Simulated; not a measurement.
**PbI$_{2}$: input, output and frames of a trajectory**

All numbers below come from DFT PBE, scalar-relativistic, plane waves, PAW. Cutoff 420 eV, Γ-centred 1×1×1 k-points, Fermi–Dirac smearing of 0.16 eV. The mesh is coarse. Spin–orbit coupling is left out, which can shift energies with elements as heavy as these. No spin polarisation.

18 atoms, starting at 1.06 times the perfect crystal's volume (space group R-3m, the cell as given, not relaxed at this level); Nosé–Hoover thermostat at 1800 K, fixed cell; 73 steps of 1.5 fs. The run is short and not equilibrated.

The calculation finished and met its thresholds.

The run took 67 s on 4 threads of Intel(R) Xeon(R) 6975P-C (Granite Rapids), with other jobs on the host, peak memory 0.94 GiB.

Command:
```bash
dft run input.yaml --threads 4 --pin off --max-ram 5120MiB --backend cpu --events-out ev --progress --plain --runs-dir out
```

Input:
```yaml
crystal:
  lattice:
    - [-4.6463766185, 8.0477603744, 0.0]
    - [-6.9695649278, 1.3412933957, 7.1158778877]
    - [4.6463766185, 5.3651735829, 7.1158778877]
  atoms:
    - { symbol: Pb, position: [0.0, 0.0, 0.0] }
    - { symbol: Pb, position: [0.5, 0.0, 0.0] }
    - { symbol: Pb, position: [0.3333333333, 0.6666666667, 0.3333333333] }
    - { symbol: Pb, position: [0.8333333333, 0.6666666667, 0.3333333333] }
    - { symbol: Pb, position: [0.1666666667, 0.3333333333, 0.6666666667] }
    - { symbol: Pb, position: [0.6666666667, 0.3333333333, 0.6666666667] }
    - { symbol: I, position: [0.7141666667, 0.4083333333, 0.3266666667] }
    - { symbol: I, position: [0.2141666667, 0.4083333333, 0.3266666667] }
    - { symbol: I, position: [0.0475, 0.075, 0.66] }
    - { symbol: I, position: [0.5475, 0.075, 0.66] }
    - { symbol: I, position: [0.8808333333, 0.7416666667, 0.9933333333] }
    - { symbol: I, position: [0.3808333333, 0.7416666667, 0.9933333333] }
    - { symbol: I, position: [0.1191666667, 0.2583333333, 0.0066666667] }
    - { symbol: I, position: [0.6191666667, 0.2583333333, 0.0066666667] }
    - { symbol: I, position: [0.4525, 0.925, 0.34] }
    - { symbol: I, position: [0.9525, 0.925, 0.34] }
    - { symbol: I, position: [0.2858333333, 0.5916666667, 0.6733333333] }
    - { symbol: I, position: [0.7858333333, 0.5916666667, 0.6733333333] }
basis:
  ecutwfc: 420
kpoints:
  mp_grid: { grid: [1, 1, 1], shift: [0.0, 0.0, 0.0] }
hamiltonian:
  xc: pbe
scf:
  occupations: { method: fermi_dirac, width: 0.1551 }
  lower_state_search: "off"
  convergence: { dr2_threshold: 1.0e-07 }
output:
  forces: true
  stress: true
md:
  timestep: 1.5
  n_steps: 73
  ensemble: nvt_nose_hoover
  temperature: 1800.0
  initial_velocities: maxwell_boltzmann
  seed: 70042
```

Output (its end):
```
...
Free energy (F): -161603.441059 eV
Harris-Foulkes:  -161603.441059 eV  (|F-HF|=1.67e-8)
Internal energy: -161603.431994 eV  (E = F + TS)
E sigma→0 (E₀):  -161603.436526 eV
Entropy (-TS):   -0.009065 eV (-0.504 meV/atom)
Fermi energy:    5.539565 eV
--- Per-component energies (eV) ---
  E_band       = -5401.047564
  E_kinetic    = 3978.405942
  E_local      = -34303.410832  (includes V_loc(G=0)·N_el)
  E_nonlocal   = 1004.994236
  E_hartree    = 16611.352033
  E_xc         = -2858.716372
  E_vxc        = -2332.048397  (∫ρ·V_xc dr)
  E_paw        = -120207.998222  (= ΣΔE_a)
  E_vpaw       = -6971.694199  (= ΣTr[D̂ρ^β])
  E_aug_tail   = 0.000169  (compensation charges beyond the density's cutoff)
  E_ewald      = -25828.058948
  E_smearing   = -0.009065  (= −TS)
  E_closure    = -0.000000  (closes the sum)
  Σ components = -161603.441059   (vs F -161603.441059, Δ=0.00e0)
--- Forces (eV/Å), atoms counted from 1 ---
  atom   1  Pb    -0.08396577     0.37266017    -0.62690060
  atom   2  Pb    -0.30847903     0.05461301     0.16628252
  atom   3  Pb    -0.58055792     0.98100619     0.10641770
  atom   4  Pb     0.21500960    -0.54711844    -0.55778613
  atom   5  Pb     0.43059752     0.15878097    -0.13805089
  atom   6  Pb    -0.80515244    -0.27022672    -0.55698172
  atom   7  I      0.18933042     0.26493989     0.09717050
  atom   8  I      0.58609075    -0.31774797     0.06191363
  atom   9  I      0.32024214     0.52285141     0.30016559
  atom  10  I      1.46205819    -0.69488836     0.27764216
  atom  11  I      0.15873871     0.31441336     0.25321767
  atom  12  I      0.53035128    -0.12729826     0.01773365
  atom  13  I     -0.39226673     0.20287999    -0.17172307
  atom  14  I      0.53894415    -0.12612004     0.68906560
  atom  15  I     -0.55931799    -0.72139910     0.15887263
  atom  16  I     -0.57057655     0.05938296    -0.85022515
  atom  17  I      0.25900194    -0.66861235     0.13858672
  atom  18  I     -1.39004462     0.54187502     0.63458694
  max |Σ_I F_I| component: 1.22e-5 eV/Å
--- Stress (GPa, compression-positive) ---
        0.218162      -0.888678      -0.465586
       -0.888678       1.198708      -0.260604
       -0.465586      -0.260604       0.084995
  P = ⅓ Tr σ = 0.5006 GPa (5.006 kbar)
--- MD trajectory: 73 steps, t = 0.0 → 109.5 fs ---
  final state: T = 877.8 K   F+E_penalty+E_count = -161603.44105866 eV   E_kin = 1.928916 eV
  conserved energy: peak-to-peak 3.069e-4 eV (1.705e-5 eV/atom) over 109.5 fs
```

Frames along the run (Å, eV/Å; dE is the potential energy from the first frame):

```xyz
18
Lattice="-4.646 8.048 0.000 -6.970 1.341 7.116 4.646 5.365 7.116" Properties=species:S:1:pos:R:3:forces:R:3 pbc="T T T" time_fs=0.00 dE_eV=0.0000 T_K=1800
Pb    0.000    0.000    0.000    0.000    0.000    0.000
Pb   -2.323    4.024    0.000    0.000    0.000    0.000
Pb   -4.646    5.365    7.116    0.000    0.000    0.000
Pb   -6.970    9.389    7.116    0.000    0.000    0.000
Pb    0.000    5.365    7.116    0.000    0.000    0.000
Pb   -2.323    9.389    7.116    0.000    0.000    0.000
I    -4.646    8.048    5.230    0.184   -0.033   -0.042
I    -2.323    4.024    5.230    0.184   -0.033   -0.042
I     2.323    4.024    5.230    0.184   -0.033   -0.042
I     0.000    8.048    5.230    0.184   -0.033   -0.042
I    -4.646   13.413   12.346    0.184   -0.033   -0.042
I    -2.323    9.389   12.346    0.184   -0.033   -0.042
I    -2.323    1.341    1.886   -0.184    0.033    0.042
I    -4.646    5.365    1.886   -0.184    0.033    0.042
I    -6.970    6.706    9.002   -0.184    0.033    0.042
I    -9.293   10.730    9.002   -0.184    0.033    0.042
I    -2.323    6.706    9.002   -0.184    0.033    0.042
I    -4.646   10.730    9.002   -0.184    0.033    0.042
18
Lattice="-4.646 8.048 0.000 -6.970 1.341 7.116 4.646 5.365 7.116" Properties=species:S:1:pos:R:3:forces:R:3 pbc="T T T" time_fs=10.50 dE_eV=0.1114 T_K=1750
Pb   -0.004   -0.029    0.032   -0.012    0.034   -0.121
Pb   -2.301    4.033   -0.012   -0.058   -0.019   -0.024
Pb   -4.632    5.316    7.118   -0.087    0.164   -0.018
Pb   -6.957    9.439    7.141    0.010   -0.160   -0.159
Pb   -0.030    5.355    7.155    0.087    0.115   -0.133
Pb   -2.284    9.400    7.119   -0.064   -0.103   -0.267
I    -4.654    8.022    5.228    0.175   -0.035    0.038
I    -2.361    4.067    5.220    0.260   -0.069   -0.051
I     2.293    4.002    5.215    0.218    0.090    0.051
I    -0.038    8.080    5.190    0.356   -0.120    0.087
I    -4.677   13.383   12.317    0.233    0.035    0.086
I    -2.354    9.382   12.344    0.213   -0.046   -0.003
I    -2.309    1.313    1.899   -0.229    0.058    0.002
I    -4.711    5.367    1.868   -0.040    0.050    0.178
I    -6.933    6.760    8.980   -0.263   -0.015    0.033
I    -9.254   10.727    9.050   -0.266   -0.007   -0.015
I    -2.357    6.759    8.989   -0.155   -0.078    0.110
I    -4.553   10.694    8.946   -0.378    0.106    0.205
18
Lattice="-4.646 8.048 0.000 -6.970 1.341 7.116 4.646 5.365 7.116" Properties=species:S:1:pos:R:3:forces:R:3 pbc="T T T" time_fs=19.50 dE_eV=0.3059 T_K=1662
Pb   -0.007   -0.053    0.058   -0.020    0.074   -0.226
Pb   -2.282    4.040   -0.023   -0.096   -0.024   -0.044
Pb   -4.620    5.275    7.120   -0.175    0.302   -0.013
Pb   -6.947    9.481    7.162    0.036   -0.280   -0.265
Pb   -0.055    5.347    7.189    0.153    0.191   -0.215
Pb   -2.251    9.409    7.120   -0.111   -0.221   -0.541
I    -4.659    8.000    5.226    0.164   -0.036    0.093
I    -2.391    4.103    5.211    0.332   -0.103   -0.070
I     2.269    3.984    5.203    0.239    0.187    0.118
I    -0.069    8.107    5.156    0.500   -0.190    0.168
I    -4.701   13.357   12.293    0.253    0.080    0.171
I    -2.379    9.376   12.343    0.238   -0.055    0.027
I    -2.297    1.290    1.910   -0.265    0.074   -0.027
I    -4.767    5.368    1.854    0.111    0.077    0.333
I    -6.903    6.805    8.963   -0.322   -0.057    0.024
I    -9.222   10.724    9.091   -0.324   -0.034   -0.065
I    -2.387    6.803    8.978   -0.131   -0.175    0.163
I    -4.475   10.663    8.899   -0.582    0.191    0.368
18
Lattice="-4.646 8.048 0.000 -6.970 1.341 7.116 4.646 5.365 7.116" Properties=species:S:1:pos:R:3:forces:R:3 pbc="T T T" time_fs=30.00 dE_eV=0.6336 T_K=1516
Pb   -0.011   -0.081    0.088   -0.026    0.134   -0.343
Pb   -2.261    4.049   -0.036   -0.130   -0.021   -0.062
Pb   -4.607    5.228    7.122   -0.290    0.456    0.015
Pb   -6.934    9.529    7.185    0.079   -0.397   -0.355
Pb   -0.084    5.338    7.227    0.221    0.252   -0.274
Pb   -2.212    9.418    7.119   -0.158   -0.394   -0.907
I    -4.663    7.974    5.224    0.150   -0.034    0.140
I    -2.424    4.145    5.200    0.420   -0.145   -0.105
I     2.242    3.964    5.189    0.256    0.287    0.181
I    -0.101    8.137    5.118    0.663   -0.270    0.232
I    -4.728   13.327   12.266    0.259    0.119    0.245
I    -2.406    9.369   12.341    0.266   -0.064    0.056
I    -2.287    1.263    1.923   -0.304    0.089   -0.057
I    -4.832    5.370    1.840    0.318    0.125    0.556
I    -6.871    6.858    8.942   -0.379   -0.108    0.015
I    -9.188   10.720    9.138   -0.379   -0.057   -0.130
I    -2.422    6.854    8.967   -0.100   -0.289    0.217
I    -4.389   10.629    8.848   -0.866    0.319    0.577
18
Lattice="-4.646 8.048 0.000 -6.970 1.341 7.116 4.646 5.365 7.116" Properties=species:S:1:pos:R:3:forces:R:3 pbc="T T T" time_fs=40.50 dE_eV=1.0414 T_K=1340
Pb   -0.015   -0.109    0.116   -0.028    0.204   -0.452
Pb   -2.240    4.057   -0.049   -0.158   -0.010   -0.071
Pb   -4.595    5.183    7.124   -0.410    0.598    0.062
Pb   -6.921    9.575    7.207    0.128   -0.490   -0.415
Pb   -0.111    5.331    7.263    0.278    0.286   -0.298
Pb   -2.175    9.425    7.114   -0.197   -0.593   -1.296
I    -4.666    7.947    5.224    0.136   -0.027    0.169
I    -2.453    4.186    5.188    0.507   -0.187   -0.146
I     2.217    3.947    5.177    0.268    0.373    0.227
I    -0.127    8.164    5.081    0.818   -0.349    0.270
I    -4.752   13.298   12.242    0.253    0.149    0.296
I    -2.432    9.361   12.340    0.297   -0.074    0.077
I    -2.278    1.237    1.935   -0.339    0.101   -0.082
I    -4.894    5.374    1.831    0.544    0.185    0.809
I    -6.842    6.910    8.921   -0.424   -0.164    0.009
I    -9.156   10.716    9.185   -0.422   -0.070   -0.207
I    -2.459    6.902    8.958   -0.066   -0.398    0.260
I    -4.310   10.598    8.801   -1.186    0.467    0.787
18
Lattice="-4.646 8.048 0.000 -6.970 1.341 7.116 4.646 5.365 7.116" Properties=species:S:1:pos:R:3:forces:R:3 pbc="T T T" time_fs=49.50 dE_eV=1.4206 T_K=1179
Pb   -0.019   -0.132    0.139   -0.027    0.268   -0.535
Pb   -2.223    4.065   -0.060   -0.179    0.004   -0.070
Pb   -4.586    5.147    7.126   -0.510    0.706    0.109
Pb   -6.909    9.612    7.223    0.171   -0.550   -0.447
Pb   -0.134    5.326    7.293    0.319    0.296   -0.295
Pb   -2.143    9.428    7.104   -0.228   -0.760   -1.604
I    -4.668    7.924    5.225    0.127   -0.015    0.183
I    -2.475    4.220    5.177    0.576   -0.221   -0.180
I     2.198    3.934    5.168    0.275    0.434    0.255
I    -0.144    8.186    5.052    0.943   -0.415    0.288
I    -4.771   13.275   12.222    0.243    0.170    0.324
I    -2.451    9.354   12.339    0.325   -0.082    0.089
I    -2.273    1.215    1.945   -0.364    0.110   -0.099
I    -4.943    5.378    1.828    0.731    0.235    1.026
I    -6.819    6.954    8.904   -0.455   -0.218    0.008
I    -9.132   10.712    9.223   -0.452   -0.073   -0.285
I    -2.491    6.941    8.952   -0.032   -0.484    0.285
I    -4.250   10.574    8.766   -1.462    0.594    0.949
18
Lattice="-4.646 8.048 0.000 -6.970 1.341 7.116 4.646 5.365 7.116" Properties=species:S:1:pos:R:3:forces:R:3 pbc="T T T" time_fs=60.00 dE_eV=1.8461 T_K=1007
Pb   -0.024   -0.157    0.162   -0.025    0.338   -0.615
Pb   -2.204    4.073   -0.074   -0.203    0.024   -0.055
Pb   -4.579    5.109    7.129   -0.610    0.810    0.161
Pb   -6.895    9.654    7.241    0.216   -0.596   -0.469
Pb   -0.159    5.321    7.328    0.359    0.288   -0.273
Pb   -2.107    9.429    7.084   -0.270   -0.907   -1.864
I    -4.670    7.897    5.227    0.121    0.010    0.187
I    -2.496    4.258    5.163    0.642   -0.254   -0.208
I     2.178    3.923    5.159    0.283    0.489    0.276
I    -0.157    8.208    5.019    1.076   -0.488    0.297
I    -4.792   13.248   12.202    0.229    0.191    0.341
I    -2.472    9.344   12.339    0.360   -0.091    0.094
I    -2.270    1.190    1.956   -0.388    0.121   -0.116
I    -4.996    5.385    1.833    0.900    0.272    1.236
I    -6.797    7.004    8.883   -0.483   -0.289    0.015
I    -9.107   10.706    9.267   -0.482   -0.066   -0.388
I    -2.529    6.982    8.947    0.012   -0.570    0.298
I    -4.191   10.550    8.732   -1.737    0.718    1.083
18
Lattice="-4.646 8.048 0.000 -6.970 1.341 7.116 4.646 5.365 7.116" Properties=species:S:1:pos:R:3:forces:R:3 pbc="T T T" time_fs=69.00 dE_eV=2.1541 T_K=891
Pb   -0.028   -0.178    0.180   -0.024    0.388   -0.666
Pb   -2.188    4.081   -0.086   -0.224    0.040   -0.032
Pb   -4.575    5.078    7.132   -0.672    0.879    0.194
Pb   -6.881    9.687    7.254    0.247   -0.615   -0.481
Pb   -0.180    5.318    7.356    0.387    0.269   -0.245
Pb   -2.077    9.426    7.060   -0.320   -0.956   -1.942
I    -4.670    7.874    5.230    0.121    0.039    0.181
I    -2.510    4.289    5.149    0.680   -0.276   -0.214
I     2.162    3.916    5.154    0.289    0.524    0.288
I    -0.161    8.224    4.993    1.180   -0.545    0.299
I    -4.809   13.227   12.187    0.216    0.209    0.343
I    -2.487    9.336   12.340    0.391   -0.100    0.090
I    -2.270    1.169    1.965   -0.403    0.132   -0.129
I    -5.036    5.392    1.846    0.975    0.268    1.341
I    -6.781    7.045    8.865   -0.501   -0.357    0.028
I    -9.089   10.701    9.301   -0.503   -0.052   -0.483
I    -2.562    7.015    8.944    0.053   -0.628    0.296
I    -4.151   10.535    8.710   -1.892    0.782    1.129
18
Lattice="-4.646 8.048 0.000 -6.970 1.341 7.116 4.646 5.365 7.116" Properties=species:S:1:pos:R:3:forces:R:3 pbc="T T T" time_fs=79.50 dE_eV=2.4122 T_K=809
Pb   -0.032   -0.201    0.199   -0.027    0.427   -0.700
Pb   -2.170    4.090   -0.101   -0.249    0.057    0.008
Pb   -4.573    5.047    7.137   -0.708    0.935    0.211
Pb   -6.864    9.724    7.267    0.270   -0.618   -0.492
Pb   -0.202    5.316    7.389    0.413    0.238   -0.209
Pb   -2.043    9.418    7.021   -0.404   -0.896   -1.820
I    -4.669    7.846    5.236    0.129    0.084    0.168
I    -2.521    4.324    5.130    0.696   -0.294   -0.190
I     2.145    3.913    5.149    0.296    0.548    0.295
I    -0.157    8.238    4.964    1.286   -0.603    0.296
I    -4.826   13.203   12.171    0.201    0.229    0.334
I    -2.503    9.325   12.342    0.429   -0.108    0.078
I    -2.274    1.145    1.975   -0.413    0.147   -0.142
I    -5.075    5.404    1.871    0.962    0.208    1.342
I    -6.765    7.091    8.844   -0.518   -0.445    0.053
I    -9.071   10.695    9.339   -0.526   -0.028   -0.596
I    -2.600    7.048    8.944    0.105   -0.673    0.276
I    -4.119   10.522    8.693   -1.941    0.794    1.089
18
Lattice="-4.646 8.048 0.000 -6.970 1.341 7.116 4.646 5.365 7.116" Properties=species:S:1:pos:R:3:forces:R:3 pbc="T T T" time_fs=90.00 dE_eV=2.5559 T_K=789
Pb   -0.038   -0.222    0.214   -0.038    0.436   -0.705
Pb   -2.153    4.100   -0.116   -0.272    0.067    0.057
Pb   -4.575    5.019    7.143   -0.700    0.968    0.199
Pb   -6.845    9.758    7.279    0.275   -0.602   -0.506
Pb   -0.222    5.315    7.421    0.429    0.204   -0.175
Pb   -2.010    9.405    6.973   -0.522   -0.723   -1.482
I    -4.667    7.819    5.243    0.144    0.139    0.148
I    -2.527    4.357    5.110    0.681   -0.305   -0.131
I     2.131    3.914    5.147    0.303    0.556    0.298
I    -0.141    8.248    4.937    1.373   -0.650    0.291
I    -4.843   13.180   12.158    0.185    0.253    0.314
I    -2.514    9.312   12.344    0.467   -0.116    0.059
I    -2.280    1.123    1.983   -0.414    0.164   -0.153
I    -5.108    5.417    1.908    0.853    0.098    1.203
I    -6.754    7.134    8.823   -0.532   -0.541    0.085
I    -9.057   10.688    9.372   -0.547    0.002   -0.703
I    -2.639    7.077    8.946    0.159   -0.692    0.239
I    -4.102   10.516    8.684   -1.845    0.742    0.963
18
Lattice="-4.646 8.048 0.000 -6.970 1.341 7.116 4.646 5.365 7.116" Properties=species:S:1:pos:R:3:forces:R:3 pbc="T T T" time_fs=99.00 dE_eV=2.6064 T_K=814
Pb   -0.042   -0.239    0.224   -0.055    0.420   -0.682
Pb   -2.139    4.108   -0.129   -0.291    0.067    0.106
Pb   -4.580    4.998    7.149   -0.660    0.981    0.166
Pb   -6.827    9.786    7.286    0.261   -0.579   -0.525
Pb   -0.239    5.315    7.449    0.435    0.178   -0.153
Pb   -1.983    9.390    6.923   -0.647   -0.519   -1.076
I    -4.665    7.795    5.250    0.163    0.194    0.126
I    -2.527    4.384    5.091    0.646   -0.311   -0.053
I     2.120    3.918    5.148    0.311    0.548    0.299
I    -0.118    8.252    4.915    1.429   -0.679    0.284
I    -4.856   13.162   12.149    0.173    0.278    0.289
I    -2.522    9.301   12.346    0.498   -0.122    0.040
I    -2.289    1.103    1.990   -0.408    0.181   -0.162
I    -5.130    5.429    1.949    0.715   -0.011    0.995
I    -6.747    7.169    8.805   -0.544   -0.625    0.118
I    -9.049   10.682    9.397   -0.561    0.030   -0.782
I    -2.672    7.098    8.949    0.206   -0.690    0.196
I    -4.100   10.516    8.683   -1.669    0.660    0.814
18
Lattice="-4.646 8.048 0.000 -6.970 1.341 7.116 4.646 5.365 7.116" Properties=species:S:1:pos:R:3:forces:R:3 pbc="T T T" time_fs=109.50 dE_eV=2.6146 T_K=878
Pb   -0.048   -0.257    0.233   -0.084    0.373   -0.627
Pb   -2.124    4.119   -0.144   -0.308    0.055    0.166
Pb   -4.589    4.978    7.157   -0.581    0.981    0.106
Pb   -6.804    9.817    7.293    0.215   -0.547   -0.558
Pb   -0.257    5.316    7.482    0.431    0.159   -0.138
Pb   -1.954    9.370    6.859   -0.805   -0.270   -0.557
I    -4.661    7.769    5.259    0.189    0.265    0.097
I    -2.523    4.415    5.068    0.586   -0.318    0.062
I     2.109    3.928    5.150    0.320    0.523    0.300
I    -0.078    8.251    4.891    1.462   -0.695    0.278
I    -4.871   13.142   12.140    0.159    0.314    0.253
I    -2.527    9.286   12.349    0.530   -0.127    0.018
I    -2.303    1.082    1.997   -0.392    0.203   -0.172
I    -5.152    5.444    2.007    0.539   -0.126    0.689
I    -6.744    7.205    8.785   -0.559   -0.721    0.159
I    -9.043   10.675    9.421   -0.571    0.059   -0.850
I    -2.710    7.117    8.954    0.259   -0.669    0.139
I    -4.110   10.520    8.688   -1.390    0.542    0.635
```